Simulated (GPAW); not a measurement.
# SmS (Fm-3m) in GPAW: a series of runs

Aim: see how the results for SmS move with the level of theory and the settings. Levels: PBE, r2SCAN+D3(BJ). Tasks: band structure, equation of state.

Program: GPAW 26.7.0. These are calculated values, not measurements. Logs are shortened: lines on timing, memory, paths and dates and some standing lists are left out, and cuts for length are marked. The log counts tension as positive stress, the text compression.

## (1) The crystal as given

The structure is cubic, space group Fm-3m (No. 225). Conventional cell: a = 5.880 Å, b = 5.880 Å, c = 5.880 Å, α = 90.00°, β = 90.00°, γ = 90.00°. Sm (site symmetry m-3m) is surrounded by 6 S at 2.94 Å. Around S (site symmetry m-3m) lie 6 Sm at 2.94 Å.

## (2) Band structure, PBE, collinear spin, ferromagnetic start

run.py

```python
from ase.dft.bandgap import bandgap
from ase.io import read, write
from gpaw import GPAW

atoms = read('SmS.xyz')
atoms.set_initial_magnetic_moments([5.0, 0.0])

calc = GPAW(mode='fd',
            h=0.16,
            xc='PBE',
            kpts={'size': (6, 6, 6), 'gamma': True},
            occupations={'name': 'fermi-dirac', 'width': 0.05},
            nbands=24,
            convergence={'density': 1e-05, 'energy': 1e-05},
            maxiter=150,
            txt='gpaw.txt')
atoms.calc = calc
energy = atoms.get_potential_energy()
forces = atoms.get_forces()
calc.write('gs.gpw')
write('result.traj', atoms)
print(f'Energy: {energy:.6f} eV')
print('Forces (eV/A):')
print(forces.round(4))
print('Moments:', calc.get_magnetic_moments().round(3))
print('Fermi level:', round(calc.get_fermi_level(), 4), 'eV')
print(f'Gap: {bandgap(calc)[0]:.4f} eV, direct: {bandgap(calc, direct=True)[0]:.4f} eV')

path = atoms.cell.bandpath('GXWKGLUWLK,UX', npoints=80, eps=1e-4)
bs_calc = calc.fixed_density(kpts=path, symmetry='off', nbands=37,
                             convergence={'bands': 'CBM+6.0', 'eigenstates': 1e-6}, txt='bands.txt')
bs = bs_calc.band_structure()
bs.write('bs.json')
print(f'Gap on the path: {bandgap(bs_calc)[0]:.4f} eV')
```

SmS.xyz

```xyz
2
Lattice="0.0000000000 2.9400000000 2.9400000000 2.9400000000 0.0000000000 2.9400000000 2.9400000000 2.9400000000 0.0000000000" Properties=species:S:1:pos:R:3 pbc="T T T"
Sm     2.9400000000      2.9400000000      2.9400000000
S      0.0000000000      0.0000000000      0.0000000000
```

Potentials or basis: GPAW PAW data sets (gpaw-data 1.2.1), fd.

Run with:

```bash
$ OMP_NUM_THREADS=1 python run.py
```

gpaw.txt:

```text
__  _  _
 | _ |_)|_||  |
 |__||  | ||/\| - 26.7.0

Input parameters:
  mode=FD(),
  convergence={'density': 1e-05, 'energy': 1e-05},
  h=0.16,
  kpts=MonkhorstPack(size=(6, 6, 6), gamma=True),
  maxiter=150,
  nbands=24,
  occupations=Occupations(name='fermi-dirac', width=0.05),
  xc=XC(name='PBE')

Diagonalizing LCAO Hamiltonian
Converting LCAO to fd mode

                Sm

       S

Atoms  # Å, Bohr magnetons
|   | symbol |        x |        y |        z |    initial magnetic moments |
|---|--------|----------|----------|----------|-----------------------------|
| 0 |     Sm | 2.940000 | 2.940000 | 2.940000 | ( 0.0000,  0.0000,  5.0000) |
| 1 |      S | 0.000000 | 0.000000 | 0.000000 | ( 0.0000,  0.0000,  0.0000) |

Unit cell  # Å
| periodic |        x |        y |        z |  lengths |    angles |
|----------|----------|----------|----------|----------|-----------|
|      yes | 0.000000 | 2.940000 | 2.940000 | 4.157788 | 60.000000 |
|      yes | 2.940000 | 0.000000 | 2.940000 | 4.157788 | 60.000000 |
|      yes | 2.940000 | 2.940000 | 0.000000 | 4.157788 | 60.000000 |

Number of symmetries: 48
Symmetry operations  # r_c * U_cc + t_c -> r_c
|    | kind |            matrix            |
|----|------|------------------------------|
|  0 |  σ   |  1, 0, 0,  1, 0,-1,  1,-1, 0 |
|  1 |  C2  |  1, 0, 0,  1,-1, 0,  1, 0,-1 |
|  2 |  E   |  1, 0, 0,  0, 1, 0,  0, 0, 1 |
|  3 |  σ   |  1, 0, 0,  0, 0, 1,  0, 1, 0 |
|  4 |  C4  |  1, 0,-1,  1, 0, 0,  1,-1, 0 |
|  5 |  S6  |  1, 0,-1,  1,-1, 0,  1, 0, 0 |
|  6 |  σ   |  1, 0,-1,  0, 1,-1,  0, 0,-1 |
|  7 |  C3  |  1, 0,-1,  0, 0,-1,  0, 1,-1 |
|  8 |  S6  |  1,-1, 0,  1, 0, 0,  1, 0,-1 |
|  9 |  C4  |  1,-1, 0,  1, 0,-1,  1, 0, 0 |
| 10 |  C3  |  1,-1, 0,  0,-1, 1,  0,-1, 0 |
| 11 |  σ   |  1,-1, 0,  0,-1, 0,  0,-1, 1 |
| 12 |  σ   |  0, 1, 0,  1, 0, 0,  0, 0, 1 |
| 13 |  C4  |  0, 1, 0,  0, 1,-1, -1, 1, 0 |
| 14 |  C3  |  0, 1, 0,  0, 0, 1,  1, 0, 0 |
| 15 |  S6  |  0, 1, 0, -1, 1, 0,  0, 1,-1 |
| 16 |  C2  |  0, 1,-1,  1, 0,-1,  0, 0,-1 |
| 17 |  σ   |  0, 1,-1,  0, 1, 0, -1, 1, 0 |
| 18 |  S4  |  0, 1,-1,  0, 0,-1,  1, 0,-1 |
| 19 |  C4  |  0, 1,-1, -1, 1, 0,  0, 1, 0 |
| 20 |  C3  |  0, 0, 1,  1, 0, 0,  0, 1, 0 |
| 21 |  σ   |  0, 0, 1,  0, 1, 0,  1, 0, 0 |
| 22 |  S6  |  0, 0, 1,  0,-1, 1, -1, 0, 1 |
| 23 |  C4  |  0, 0, 1, -1, 0, 1,  0,-1, 1 |
| 24 |  S4  |  0, 0,-1,  1, 0,-1,  0, 1,-1 |
| 25 |  C3  |  0, 0,-1,  0, 1,-1,  1, 0,-1 |
| 26 |  C2  |  0, 0,-1,  0,-1, 0, -1, 0, 0 |
| 27 |  S6  |  0, 0,-1, -1, 0, 0,  0,-1, 0 |
| 28 |  S4  |  0,-1, 1,  1,-1, 0,  0,-1, 0 |
| 29 |  C4  |  0,-1, 1,  0, 0, 1, -1, 0, 1 |
| 30 |  C2  |  0,-1, 1,  0,-1, 0,  1,-1, 0 |
| 31 |  σ   |  0,-1, 1, -1, 0, 1,  0, 0, 1 |
| 32 |  C3  |  0,-1, 0,  1,-1, 0,  0,-1, 1 |
| 33 |  S6  |  0,-1, 0,  0, 0,-1, -1, 0, 0 |
| 34 |  S4  |  0,-1, 0,  0,-1, 1,  1,-1, 0 |
| 35 |  C2  |  0,-1, 0, -1, 0, 0,  0, 0,-1 |
| 36 |  C2  | -1, 1, 0,  0, 1, 0,  0, 1,-1 |
| 37 |  S6  | -1, 1, 0,  0, 1,-1,  0, 1, 0 |
| 38 |  S4  | -1, 1, 0, -1, 0, 1, -1, 0, 0 |
| 39 |  C3  | -1, 1, 0, -1, 0, 0, -1, 0, 1 |
| 40 |  S6  | -1, 0, 1,  0, 0, 1,  0,-1, 1 |
| 41 |  C2  | -1, 0, 1,  0,-1, 1,  0, 0, 1 |
| 42 |  C3  | -1, 0, 1, -1, 1, 0, -1, 0, 0 |
| 43 |  S4  | -1, 0, 1, -1, 0, 0, -1, 1, 0 |
| 44 |  C2  | -1, 0, 0,  0, 0,-1,  0,-1, 0 |
| 45 |  i   | -1, 0, 0,  0,-1, 0,  0, 0,-1 |
| 46 |  σ   | -1, 0, 0, -1, 1, 0, -1, 0, 1 |
| 47 |  C2  | -1, 0, 0, -1, 0, 1, -1, 1, 0 |

BZ-sampling:
  Number of BZ points: 216
  Number of IBZ points: 16

  Monkhorst-Pack size: [6, 6, 6]
  Monkhorst-Pack shift: [0.08333333333333333, 0.08333333333333333, 0.08333333333333333]

K-points  # in reciprocal-cell coordinates
|     |                                coordinates |     weight |
|-----|--------------------------------------------|------------|
|   0 | (  0.00000000,   0.00000000,   0.00000000) | 0.00462963 |
|   1 | (  0.16666667,   0.16666667,   0.00000000) | 0.02777778 |
|   2 | (  0.16666667,   0.16666667,   0.16666667) | 0.03703704 |
|   3 | (  0.33333333,   0.16666667,   0.16666667) | 0.05555556 |
|   4 | (  0.33333333,   0.33333333,  -0.33333333) | 0.05555556 |
|   5 | (  0.33333333,   0.33333333,   0.00000000) | 0.02777778 |
|   6 | (  0.33333333,   0.33333333,   0.16666667) | 0.11111111 |
|   7 | (  0.33333333,   0.33333333,   0.33333333) | 0.03703704 |
|   8 | (  0.50000000,   0.33333333,  -0.33333333) | 0.11111111 |
|   9 | (  0.50000000,   0.33333333,  -0.16666667) | 0.05555556 |
| ... |                                            |            |
|  15 | (  0.50000000,   0.50000000,   0.50000000) | 0.01851852 |

Uniform wave function grid shape: (np.int64(20), np.int64(20), np.int64(20))
Spin-components: 2 (collinear spins)
Bands:           24
Projectors:      13
Spin-degeneracy: 1
Datatype:        complex128

Parallelization:
  kpt:    1
  domain: 1
  band:   1

Density:
  Valence electrons: 22.0
  Components: 2
  Grid points: [20 20 20]
  Charge: 0.0  # |e|

Potential:
  Grid points: [20 20 20]

species:
  Sm:
    name:    Samarium
    Z:       62.0
    valence: 16
    core:    46
    charge:  0.0  # [|e|]
    compensation charges:
      type: gauss
      rc: 0.35  # [Å]
      lmax: 2
    cutoffs:
      filter: 1.17  # [Å]
      core: 1.94  # [Å]
    projectors
    | kind |    occ | energy [eV] | rcut [Å] |
    |------|--------|-------------|----------|
    |   5s |  2.000 |     -43.270 |    1.164 |
    |   6s |  2.000 |      -3.583 |    1.164 |
    |   5p |  6.000 |     -23.232 |    1.164 |
    |   6p |  0.000 |      -1.208 |    1.164 |
    |   5d |  0.000 |      -1.682 |    1.164 |
    |   4f |  6.000 |      -2.465 |    1.164 |
    |    d |        |      25.529 |    1.164 |
    |    f |        |      24.746 |    1.164 |

    Using partial waves for Sm as LCAO basis

  S:
    name:    Sulfur
    Z:       16.0
    valence: 6
    core:    10
    charge:  0.0  # [|e|]
    compensation charges:
      type: gauss
      rc: 0.24  # [Å]
      lmax: 2
    cutoffs:
      filter: 1.77  # [Å]
      core: 1.66  # [Å]
    projectors
    | kind |    occ | energy [eV] | rcut [Å] |
    |------|--------|-------------|----------|
    |   3s |  2.000 |     -17.254 |    0.974 |
    |   3p |  4.000 |      -7.008 |    0.979 |
    |    s |        |       9.957 |    0.974 |
    |    p |        |      20.203 |    0.979 |
    |    d |        |       0.000 |    0.900 |

    Using partial waves for S as LCAO basis

Reference energy: -294595.389615  # eV

eigensolver:
  PPCG
  Converge bands: occupied
  niter=2

density mixing:
  MSR1-Mixer
  Pratt-step length: 0.05
  Maximum mixing coefficient: 0.75
  Old densities: 10
  SVD Regularization: 0.005
  Good broyden scale: 1.0
  Trust region scale: 1.0
  Backstep threshold: 4.0
  History deletion threshold: 6.0
  Fourier metric: weight=20.0, sigma=0.015

occupation numbers:
  Fermi-Dirac:
    width: 0.0500  # eV

FastPoissonSolver using
    Stencil: 12*3+1=37 point O(h^6) finite-difference Laplacian
    FFT axes: [np.int64(0), np.int64(1), np.int64(2)]
    FST axes: []

xc functional:
  name: PBE with 2 nearest neighbor stencil
interpolation: tri-quintic # 5. degree polynomial

convergence criteria:
- Maximum integral of absolute [dens]ity change: 1e-05 electrons / valence electron
- Maximum [total energy] change in last 3 cyles: 1e-05 eV / valence electron
- Maximum integral of absolute [eigenst]ate change: 4e-08 eV^2 / valence electron
maximum number of iterations: 150

SCF iterations
|iter     | |      energy | eigst |  dens |  magmom |
|---------|-|-------------|-------|-------|---------|
|iter:   1| |  -19.013469 | +0.46 |       |  +5.0078|
|iter:   2| |  -16.583512 | -0.55 | -0.60 |  +4.9512|
|iter:   3| |  -16.458985 | -1.46 | -1.06 |  +4.9941|
|iter:   4| |  -16.584343 | -1.20 | -1.10 |  +5.2364|
|iter:   5| |  -16.725752 | -1.62 | -1.07 |  +5.4879|
|iter:   6| |  -16.547555 | -1.77 | -1.15 |  +5.6571|
|iter:   7| |  -16.534312 | -1.81 | -1.49 |  +5.8724|
|iter:   8| |  -16.529631 | -2.85 | -1.77 |  +5.9193|
|iter:   9| |  -16.527260 | -3.26 | -2.01 |  +5.9492|
|iter:  10| |  -16.527442 | -4.24 | -2.84 |  +5.9510|
|iter:  11| |  -16.527583 | -4.69 | -3.16 |  +5.9542|
|iter:  12| |  -16.527581c| -5.92 | -4.07 |  +5.9542|
|iter:  13| |  -16.527579c| -6.80 | -4.61 |  +5.9542|
|iter:  14| |  -16.527580c| -7.60c| -5.21c|  +5.9542|

Converged in 14 steps
Energy contributions relative to reference atoms: (reference = -294595.389615)

Energy contributions:
  Kinetic:          -0.343913
  Coulomb:          -1.366869
  Zero:              0.763271
  External:          0.000000
  Xc:              -15.528874
  Entropy:          -0.102390
  Spinorbit:         0.000000
  ----------------------------
  Free energy:     -16.578775
  Extrapolated:    -16.527580

dipole moment: (-18.832439, -18.832439, -18.832439)  # |e|*Ang

Total magnetic moment: (0.000000, 0.000000, 5.954235)

Local magnetic moments
|        x |        y |         z |
|----------|----------|-----------|
| 0.000000 | 0.000000 |  5.544659 |  # Sm   0
| 0.000000 | 0.000000 | -0.066064 |  # S    1

Fermi level: 8.618
Eigenvalues  # (at kpt = [0.000, 0.000, 0.000])
| band index |      eig [eV] | occ [0-1] |      eig [eV] | occ [0-1] |
|------------|---------------|-----------|---------------|-----------|
|          0 |       -31.342 |     1.000 |       -28.707 |     1.000 |
|        ... |               |           |               |           |
|          2 |       -10.884 |     1.000 |        -8.892 |     1.000 |
|          3 |       -10.882 |     1.000 |        -8.890 |     1.000 |
|          4 |        -4.947 |     1.000 |        -4.936 |     1.000 |
|          5 |         5.826 |     1.000 |         5.977 |     1.000 |
|          6 |         5.826 |     1.000 |         5.977 |     1.000 |
|          7 |         5.827 |     1.000 |         5.978 |     1.000 |
|          8 |         8.330 |     0.997 |        10.335 |     0.000 |
|          9 |         8.576 |     0.695 |        10.336 |     0.000 |
|         10 |         8.576 |     0.695 |        10.336 |     0.000 |
|         11 |         8.580 |     0.678 |        10.395 |     0.000 |
|         12 |         8.911 |     0.003 |        11.222 |     0.000 |
|         13 |         8.911 |     0.003 |        11.222 |     0.000 |
|         14 |         8.913 |     0.003 |        11.999 |     0.000 |
|         15 |         9.586 |     0.000 |        12.528 |     0.000 |
|         16 |         9.587 |     0.000 |        12.528 |     0.000 |
|         17 |         9.587 |     0.000 |        12.532 |     0.000 |
|        ... |               |           |               |           |
|         23 |        21.509 |     0.000 |        22.178 |     0.000 |

No gap
No difference between direct/indirect transitions

Forces  # eV/Ang
|        x |       y |        z |
|----------|---------|----------|
| -0.00000 | 0.00000 | -0.00000 |  # Sm   0
|  0.00000 | 0.00000 | -0.00000 |  # S    1

# Writing to gs.gpw (mode='')
```

It took 6.1 min on 1 thread of Intel Xeon at 2.60GHz (Ice Lake), shared host; peak memory 1.1 GiB.

What came out:

- Free energy: -16.5788 eV
- Band gap along the path: none (metal or under the smearing width)
- Net moment: 5.95 μB per cell
- Site moments: Sm +5.54; S -0.07 μB

Levels at the corners of the path, in eV from the Fermi level:
Spin up:
| point | band 11 | band 12 | band 13 | band 14 | band 15 | band 16 | band 17 | band 18 | band 19 | band 20 |
| --- | --- | --- | --- | --- | --- | --- | --- | --- | --- | --- |
| Γ | -0.04 | -0.04 | 0.29 | 0.29 | 0.30 | 0.97 | 0.97 | 0.97 | 1.12 | 1.89 |
| X | -0.16 | -0.12 | -0.12 | -0.11 | 0.14 | 0.14 | 3.10 | 3.63 | 4.75 | 4.81 |
| W | -0.14 | -0.14 | -0.11 | -0.11 | -0.03 | 1.92 | 1.92 | 3.82 | 4.12 | 4.83 |
| K | -0.17 | -0.13 | -0.12 | -0.11 | 0.00 | 0.82 | 3.73 | 4.15 | 4.26 | 4.70 |
| Γ | -0.04 | -0.04 | 0.29 | 0.29 | 0.30 | 0.97 | 0.97 | 0.97 | 1.12 | 1.89 |
| L | -0.20 | -0.12 | -0.12 | -0.09 | -0.03 | 3.14 | 3.29 | 3.71 | 3.71 | 6.87 |
| U | -0.17 | -0.13 | -0.12 | -0.11 | 0.00 | 0.82 | 3.73 | 4.15 | 4.26 | 4.70 |
| W | -0.14 | -0.14 | -0.11 | -0.11 | -0.03 | 1.92 | 1.92 | 3.82 | 4.12 | 4.83 |
| L | -0.20 | -0.12 | -0.12 | -0.09 | -0.03 | 3.14 | 3.29 | 3.71 | 3.71 | 6.87 |
| K | -0.17 | -0.13 | -0.12 | -0.11 | 0.00 | 0.82 | 3.73 | 4.15 | 4.26 | 4.70 |
| U | -0.17 | -0.13 | -0.12 | -0.11 | 0.00 | 0.82 | 3.73 | 4.15 | 4.26 | 4.70 |
| X | -0.16 | -0.12 | -0.12 | -0.11 | 0.14 | 0.14 | 3.10 | 3.63 | 4.75 | 4.81 |
Spin down:
```csv
point,band 6,band 7,band 8,band 9,band 10,band 11
Γ,-2.64,-2.64,-2.64,1.72,1.72,1.72
X,-3.67,-2.94,-2.94,-0.32,3.59,3.68
W,-4.04,-3.51,-3.51,2.08,2.08,3.68
K,-3.97,-3.62,-3.42,1.01,3.31,3.56
Γ,-2.64,-2.64,-2.64,1.72,1.72,1.72
L,-5.21,-3.88,-3.88,2.70,3.47,3.47
U,-3.97,-3.62,-3.42,1.01,3.31,3.56
W,-4.04,-3.51,-3.51,2.08,2.08,3.68
L,-5.21,-3.88,-3.88,2.70,3.47,3.47
K,-3.97,-3.62,-3.42,1.01,3.31,3.56
U,-3.97,-3.62,-3.42,1.01,3.31,3.56
X,-3.67,-2.94,-2.94,-0.32,3.59,3.68
```

Caveat: one-centre terms of the f shell are cut off; the real-space grid adds noise to forces; the magnetic or orbital state may not be the lowest; this data set isn't filtered on real-space grids, so forces and energies are noisy; spin-orbit coupling is left out, which moves the levels of the heavy elements; without U or exact exchange the f levels are misplaced, which can close gaps and shift moments and volumes. The state reached can hang on the start; a lower one may exist.

[end of part 1 of 2]
